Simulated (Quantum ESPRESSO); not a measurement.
The system is CaC2.

```
CELL_PARAMETERS angstrom
-1.93430 1.93430 3.20211
1.93430 -1.93430 3.20211
1.93430 1.93430 -3.20211
ATOMIC_POSITIONS crystal
Ca 0.00000 0.00000 0.00000
C 0.40211 0.40211 0.00000
C 0.59789 0.59789 0.00000
```

The cell comes from a database or a generator and needn't be the stable form of this composition.

Base run:

| Item | Value |
| --- | --- |
| Program | Quantum ESPRESSO 7.5 |
| Functional | BLYP |
| Potentials or basis | GBRV 1.5 PBE |
| Cutoff | 612 eV |
| Density cutoff | 4898 eV |
| k mesh | 8 × 8 × 8, shifted |
| Occupations | fermi-dirac, width 0.05 eV |
| Spin | no spin polarisation |

Its results: pressure 2.7 GPa; largest force 0.233 eV/Å; electronic dielectric tensor (diagonal) 3.54, 3.54, 4.54.

Problem. The run is repeated on the same cell with these changes: functional from BLYP to WC. What comes out?

Solution. Pressure -0.8 GPa; largest force 0.943 eV/Å; electronic dielectric tensor (diagonal) 3.68, 3.68, 4.72.

WC binds more tightly than BLYP, so the same cell stands under less pressure.

Caveats: the potentials were made for another functional, which shifts forces and pressure.

Run times: of two timed runs behind this (inputs of 3 atoms), the shorter took 10 min of wall time and the longer 11 min, on one thread of Intel Xeon at 2.5 GHz (Skylake/Cascade Lake). The hosts were shared with other jobs.
